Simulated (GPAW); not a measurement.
# GaGeTe (R-3m) in GPAW: band structure with PBEsol

Aim: the band structure of GaGeTe with PBEsol.

Program: GPAW 26.7.0. These are calculated values, not measurements. Logs are shortened: lines on timing, memory, paths and dates and some standing lists are left out, and cuts for length are marked. The log counts tension as positive stress, the text compression.

### Step 1. The crystal as given

The structure is trigonal, space group R-3m (No. 166). Conventional cell: a = 4.072 Å, b = 4.072 Å, c = 36.015 Å, α = 90.00°, β = 90.00°, γ = 120.00°. Around Te (site symmetry 3m) lie 3 Ga at 2.67 Å. Ge (site symmetry 3m) is surrounded by 1 Ga at 2.44 Å and 3 Ge at 2.48 Å. Around Ga (site symmetry 3m) lie 1 Ge at 2.44 Å and 3 Te at 2.67 Å.

The cell is a database's computed one.

### Step 2. Band structure, PBEsol

run.py

```python
from ase import Atoms
from ase.dft.bandgap import bandgap
from ase.io import write
from ase.units import GPa
from ase.parallel import parprint
from gpaw import GPAW, PW, setup_paths

setup_paths.insert(0, '.')

atoms = Atoms(['Te', 'Te', 'Ge', 'Ge', 'Ga', 'Ga'],
              cell=[[2.0360825463, 1.1755328062, 12.0049082522],
                    [-2.0360825463, 1.1755328062, 12.0049082522],
                    [0.0, -2.3510656124, 12.0049082522]],
              scaled_positions=[[0.88636525, 0.88636525, 0.88636525],
                                [0.11363475, 0.11363475, 0.11363475],
                                [0.67776313, 0.67776313, 0.67776313],
                                [0.32223687, 0.32223687, 0.32223687],
                                [0.74540703, 0.74540703, 0.74540703],
                                [0.25459297, 0.25459297, 0.25459297]],
              pbc=True)

calc = GPAW(mode=PW(600),
            xc='PBEsol',
            kpts={'size': (5, 5, 5), 'gamma': True},
            occupations={'name': 'fermi-dirac', 'width': 0.05},
            nbands=27,
            convergence={'density': 1e-05, 'energy': 1e-05},
            maxiter=150,
            txt='gpaw.txt')
atoms.calc = calc
energy = atoms.get_potential_energy()
forces = atoms.get_forces()
stress = atoms.get_stress()
calc.write('gs.gpw')
write('result.traj', atoms)
parprint(f'Energy: {energy:.6f} eV')
parprint('Forces (eV/A):')
parprint(forces.round(4))
parprint('Stress (GPa):', (stress / GPa).round(3))
parprint('Fermi level:', round(calc.get_fermi_level(), 4), 'eV')
parprint(f'Gap: {bandgap(calc)[0]:.4f} eV, direct: {bandgap(calc, direct=True)[0]:.4f} eV')

path = atoms.cell.bandpath('GLB1,BZGX,QFP1Z,LP', npoints=60, eps=1e-4)
bs_calc = calc.fixed_density(kpts=path, symmetry='off', nbands=53,
                             convergence={'bands': 'CBM+6.0', 'eigenstates': 1e-6}, txt='bands.txt')
bs = bs_calc.band_structure()
bs.write('bs.json')
parprint(f'Gap on the path: {bandgap(bs_calc)[0]:.4f} eV')
```

Potentials or basis: PAW data sets generated in the run's folder for this functional, pw.

Run with:

```bash
$ gpaw-setup -f PBEsol Ga Ge Te
$ OMP_NUM_THREADS=1 mpirun -n 4 gpaw python run.py
```

gpaw.txt:

```text
__  _  _
 | _ |_)|_||  |
 |__||  | ||/\| - 26.7.0

Input parameters:
  mode=PW(ecut=600.0),
  convergence={'density': 1e-05, 'energy': 1e-05},
  kpts=MonkhorstPack(size=(5, 5, 5), gamma=True),
  maxiter=150,
  nbands=27,
  occupations=Occupations(name='fermi-dirac', width=0.05),
  xc=XC(name='PBEsol')

Diagonalizing LCAO Hamiltonian
Converting LCAO to pw mode

       Te

       Ga

       Ge

       Ge

       Ga

       Te

Atoms  # Å, Bohr magnetons
|   | symbol |         x |         y |         z |    initial magnetic moments |
|---|--------|-----------|-----------|-----------|-----------------------------|
| 0 |     Te | -0.000000 |  0.000000 | 31.922201 | ( 0.0000,  0.0000,  0.0000) |
| 1 |     Te | -0.000000 | -0.000000 |  4.092524 | ( 0.0000,  0.0000,  0.0000) |
| 2 |     Ge |  0.000000 | -0.000000 | 24.409453 | ( 0.0000,  0.0000,  0.0000) |
| 3 |     Ge |  0.000000 |  0.000000 | 11.605272 | ( 0.0000,  0.0000,  0.0000) |
| 4 |     Ga | -0.000000 | -0.000000 | 26.845629 | ( 0.0000,  0.0000,  0.0000) |
| 5 |     Ga | -0.000000 | -0.000000 |  9.169096 | ( 0.0000,  0.0000,  0.0000) |

Unit cell  # Å
| periodic |         x |         y |         z |   lengths |    angles |
|----------|-----------|-----------|-----------|-----------|-----------|
|      yes |  2.036083 |  1.175533 | 12.004908 | 12.232961 | 19.162066 |
|      yes | -2.036083 |  1.175533 | 12.004908 | 12.232961 | 19.162066 |
|      yes |  0.000000 | -2.351066 | 12.004908 | 12.232961 | 19.162066 |

Number of symmetries: 12
Symmetry operations  # r_c * U_cc + t_c -> r_c
|    | kind |            matrix            |
|----|------|------------------------------|
|  0 |  E   |  1, 0, 0,  0, 1, 0,  0, 0, 1 |
|  1 |  σ   |  1, 0, 0,  0, 0, 1,  0, 1, 0 |
|  2 |  σ   |  0, 1, 0,  1, 0, 0,  0, 0, 1 |
|  3 |  C3  |  0, 1, 0,  0, 0, 1,  1, 0, 0 |
|  4 |  C3  |  0, 0, 1,  1, 0, 0,  0, 1, 0 |
|  5 |  σ   |  0, 0, 1,  0, 1, 0,  1, 0, 0 |
|  6 |  C2  |  0, 0,-1,  0,-1, 0, -1, 0, 0 |
|  7 |  S6  |  0, 0,-1, -1, 0, 0,  0,-1, 0 |
|  8 |  S6  |  0,-1, 0,  0, 0,-1, -1, 0, 0 |
|  9 |  C2  |  0,-1, 0, -1, 0, 0,  0, 0,-1 |
| 10 |  C2  | -1, 0, 0,  0, 0,-1,  0,-1, 0 |
| 11 |  i   | -1, 0, 0,  0,-1, 0,  0, 0,-1 |

BZ-sampling:
  Number of BZ points: 125
  Number of IBZ points: 19

  Monkhorst-Pack size: [5, 5, 5]
  Monkhorst-Pack shift: [0, 0, 0]

K-points  # in reciprocal-cell coordinates
|     |                                coordinates |     weight |
|-----|--------------------------------------------|------------|
|   0 | (  0.00000000,   0.00000000,   0.00000000) | 0.00800000 |
|   1 | (  0.20000000,   0.00000000,  -0.20000000) | 0.04800000 |
|   2 | (  0.20000000,   0.00000000,   0.00000000) | 0.04800000 |
|   3 | (  0.20000000,   0.20000000,  -0.20000000) | 0.04800000 |
|   4 | (  0.20000000,   0.20000000,   0.00000000) | 0.04800000 |
|   5 | (  0.20000000,   0.20000000,   0.20000000) | 0.01600000 |
|   6 | (  0.40000000,  -0.20000000,  -0.20000000) | 0.04800000 |
|   7 | (  0.40000000,   0.00000000,  -0.40000000) | 0.04800000 |
|   8 | (  0.40000000,   0.00000000,  -0.20000000) | 0.09600000 |
|   9 | (  0.40000000,   0.00000000,   0.00000000) | 0.04800000 |
| ... |                                            |            |
|  18 | (  0.40000000,   0.40000000,   0.40000000) | 0.01600000 |

Plane wave coefficients: 5783
Cutoff: 600.0 eV

Spin-components: 1 (collinear spins)
Bands:           27
Projectors:      30
Spin-degeneracy: 2
Datatype:        complex128

Parallelization:
  kpt:    4
  domain: 1
  band:   1

Density:
  Valence electrons: 26.0
  Components: 1
  Grid points: [70 70 70]
  Charge: 0.0  # |e|

Potential:
  Grid points: [70 70 70]

species:
  Te:
    name:    Tellurium
    Z:       52.0
    valence: 6
    core:    46
    charge:  0.0  # [|e|]
    compensation charges:
      type: gauss
      rc: 0.36  # [Å]
      lmax: 2
    cutoffs:
      filter: 2.09  # [Å]
      core: 3.17  # [Å]
    projectors
    | kind |    occ | energy [eV] | rcut [Å] |
    |------|--------|-------------|----------|
    |   5s |  2.000 |     -15.132 |    1.180 |
    |   5p |  4.000 |      -5.970 |    1.196 |
    |    s |        |      12.080 |    1.180 |
    |    p |        |      21.241 |    1.196 |
    |    d |        |       0.000 |    1.238 |

    Using partial waves for Te as LCAO basis

  Ge:
    name:    Germanium
    Z:       32.0
    valence: 4
    core:    28
    charge:  0.0  # [|e|]
    compensation charges:
      type: gauss
      rc: 0.32  # [Å]
      lmax: 2
    cutoffs:
      filter: 1.77  # [Å]
      core: 3.42  # [Å]
    projectors
    | kind |    occ | energy [eV] | rcut [Å] |
    |------|--------|-------------|----------|
    |   4s |  2.000 |     -11.738 |    1.005 |
    |   4p |  2.000 |      -3.898 |    1.005 |
    |    s |        |      15.473 |    1.005 |
    |    p |        |      23.314 |    1.005 |
    |    d |        |       0.000 |    1.005 |

    Using partial waves for Ge as LCAO basis

  Ga:
    name:    Gallium
    Z:       31.0
    valence: 3
    core:    28
    charge:  0.0  # [|e|]
    compensation charges:
      type: gauss
      rc: 0.37  # [Å]
      lmax: 2
    cutoffs:
      filter: 2.06  # [Å]
      core: 4.17  # [Å]
    projectors
    | kind |    occ | energy [eV] | rcut [Å] |
    |------|--------|-------------|----------|
    |   4s |  2.000 |      -8.959 |    1.164 |
    |   4p |  1.000 |      -2.572 |    1.164 |
    |    s |        |      18.252 |    1.164 |
    |    p |        |      24.640 |    1.164 |
    |    d |        |       0.000 |    1.164 |

    Using partial waves for Ga as LCAO basis

Reference energy: -589224.207820  # eV

eigensolver:
  PPCG
  Converge bands: occupied
  niter=2

density mixing:
  MSR1-Mixer
  Pratt-step length: 0.05
  Maximum mixing coefficient: 0.75
  Old densities: 10
  SVD Regularization: 0.005
  Good broyden scale: 1.0
  Trust region scale: 1.0
  Backstep threshold: 4.0
  History deletion threshold: 6.0
  Fourier metric: weight=20.0, sigma=0.015

occupation numbers:
  Fermi-Dirac:
    width: 0.0500  # eV

poisson solver:
  ecut: 4800.0  # eV

xc functional:
  name: PBEsol with 2 nearest neighbor stencil

convergence criteria:
- Maximum integral of absolute [dens]ity change: 1e-05 electrons / valence electron
- Maximum [total energy] change in last 3 cyles: 1e-05 eV / valence electron
- Maximum integral of absolute [eigenst]ate change: 4e-08 eV^2 / valence electron
maximum number of iterations: 150

SCF iterations
|iter     | |      energy | eigst |  dens |
|---------|-|-------------|-------|-------|
|iter:   1| |  -25.168975 | -0.37 |       |
|iter:   2| |  -25.087459 | -2.27 | -0.98 |
|iter:   3| |  -25.161778 | -2.43 | -1.01 |
|iter:   4| |  -24.884845 | -2.64 | -1.25 |
|iter:   5| |  -24.881905 | -3.99 | -1.96 |
|iter:   6| |  -24.882015 | -5.18 | -2.57 |
|iter:   7| |  -24.882011c| -5.99 | -2.93 |
|iter:   8| |  -24.882015c| -7.02 | -3.50 |
|iter:   9| |  -24.882015c| -7.77c| -4.32 |
|iter:  10| |  -24.882015c| -8.17c| -4.92 |
|iter:  11| |  -24.882015c| -8.77c| -5.50c|

Converged in 11 steps
Energy contributions relative to reference atoms: (reference = -589224.207820)

Energy contributions:
  Kinetic:          60.631086
  Coulomb:         -55.368576
  Zero:              0.305359
  External:          0.000000
  Xc:              -30.449801
  Entropy:          -0.000165
  Spinorbit:         0.000000
  ----------------------------
  Free energy:     -24.882098
  Extrapolated:    -24.882015

dipole moment: (0.000000, -0.000000, 0.000685)  # |e|*Ang

Fermi level: 4.613
Eigenvalues  # (at kpt = [0.000, 0.000, 0.000])
| band index |      eig [eV] | occ [0-2] |
|------------|---------------|-----------|
|          0 |        -8.116 |     2.000 |
|        ... |               |           |
|          5 |         1.869 |     2.000 |
|          6 |         3.263 |     2.000 |
|          7 |         3.263 |     2.000 |
|          8 |         3.408 |     2.000 |
|          9 |         3.408 |     2.000 |
|         10 |         3.498 |     2.000 |
[... 8 lines left out ...]
|         19 |         8.167 |     0.000 |
|         20 |         8.545 |     0.000 |
|        ... |               |           |
|         26 |        12.063 |     0.000 |

Gap: 0.496 eV
Transition (v -> c):
  (s=0, k=18, n=12, [0.40, 0.40, 0.40]) -> (s=0, k=18, n=13, [0.40, 0.40, 0.40])
No difference between direct/indirect transitions

Forces  # eV/Ang
|        x |        y |        z |
|----------|----------|----------|
|  0.00000 | -0.00000 | -0.03008 |  # Te   0
| -0.00000 |  0.00000 |  0.03008 |  # Te   1
|  0.00000 | -0.00000 | -0.08219 |  # Ge   2
|  0.00000 |  0.00000 |  0.08219 |  # Ge   3
|  0.00000 |  0.00000 |  0.03552 |  # Ga   4
|  0.00000 |  0.00000 | -0.03552 |  # Ga   5

Stress tensor  # eV/Ang^3
|        x |         y |        z |
|----------|-----------|----------|
| 0.001776 | -0.000000 | 0.000000 |
| 0.000000 |  0.001776 | 0.000000 |
| 0.000000 |  0.000000 | 0.001789 |

# Writing to gs.gpw (mode='')
```

Run time: 5.4 min. Hardware: 4 MPI ranks of Intel Xeon Platinum 8259CL at 2.50GHz (Skylake/Cascade Lake), shared host; peak memory 0.88 GiB.

What came out:

* Free energy: -24.8821 eV
* Pressure: -0.3 GPa
* Largest force: 0.082 eV/Å
* Band gap on the k mesh: 0.50 eV, direct
* Band gap along the path: 0.25 eV, direct

Forces in eV/Å, atoms in the order of the input:
```
Te   0.000  0.000 -0.030
Te   0.000  0.000  0.030
Ge   0.000  0.000 -0.082
Ge   0.000  0.000  0.082
Ga   0.000  0.000  0.036
Ga   0.000  0.000 -0.036
```

Levels at the corners of the path, in eV from the valence-band top:
| point | band 11 | band 12 | band 13 | band 14 | band 15 | band 16 |
| --- | --- | --- | --- | --- | --- | --- |
| Γ | -1.04 | -0.62 | -0.62 | 0.45 | 1.19 | 1.54 |
| L | -2.55 | -1.88 | -1.75 | 0.92 | 1.12 | 1.23 |
| B1 | -2.53 | -2.33 | -2.11 | 1.48 | 1.65 | 2.60 |
| B | -2.53 | -2.33 | -2.11 | 1.48 | 1.65 | 2.60 |
| Z | -0.61 | -0.61 | 0.00 | 0.25 | 0.78 | 1.51 |
| Γ | -1.04 | -0.62 | -0.62 | 0.45 | 1.19 | 1.54 |
| X | -2.61 | -2.32 | -2.11 | 1.47 | 1.65 | 2.76 |
| Q | -2.61 | -2.32 | -2.11 | 1.47 | 1.65 | 2.76 |
| F | -2.44 | -1.93 | -1.52 | 0.52 | 1.13 | 1.20 |
| P1 | -2.46 | -1.92 | -1.58 | 0.60 | 1.19 | 1.22 |
| Z | -0.61 | -0.61 | 0.00 | 0.25 | 0.78 | 1.51 |
| L | -2.55 | -1.88 | -1.75 | 0.92 | 1.12 | 1.23 |
| P | -2.46 | -1.92 | -1.58 | 0.60 | 1.19 | 1.22 |

Caveat: spin-orbit coupling is left out, which moves the levels of the heavy elements; the mesh misses the band edges, which the band path finds closer together; the program warned that so skewed a cell can give wrong results.
